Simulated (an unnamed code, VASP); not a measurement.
# Li in VASP and in the unnamed code

```
Li
1.0
     0.00000    2.20008    2.10183
     2.20008    0.00000    2.10183
     2.20008    2.20008    0.00000
Li
1
Direct
  0.00000 0.00000 0.00000
```

Change from the starting cell: z stretched by -3 % at fixed volume, PAW files.

Alike in both runs: task electric field gradients; functional LDA; k mesh 16 × 16 × 16; occupations fermi-dirac, width 0.08 eV; no spin polarisation.

|  | VASP | unnamed code |
| --- | --- | --- |
| version | VASP 6.6.1 | unnamed code |
| potentials or method | VASP PAW LDA potentials, release 64 (Li_sv) | PAW with the unnamed code's default frozen-core files, scalar-relativistic |
| plane-wave cutoff (eV) | 520 | 420 |
| valence electrons in the cell | 3 | 3 |

```tsv
	VASP	unnamed code	unnamed code less VASP
Vzz of the field gradient on the site that differs most (V/Å²)	0.0	0.0	0.00
```

Cost of the runs:

- unnamed code: 1.3 s of wall time on 1 thread (processor not recorded), started by `dft run input.yaml --threads 1 --pin off --max-ram 2048MiB --backend cpu --events-out ev --progress --plain --runs-dir out`.

Each time is that of a single run on a host shared with other jobs, which can slow it. A run may also have computed things that aren't shown. The unnamed code was a development build.
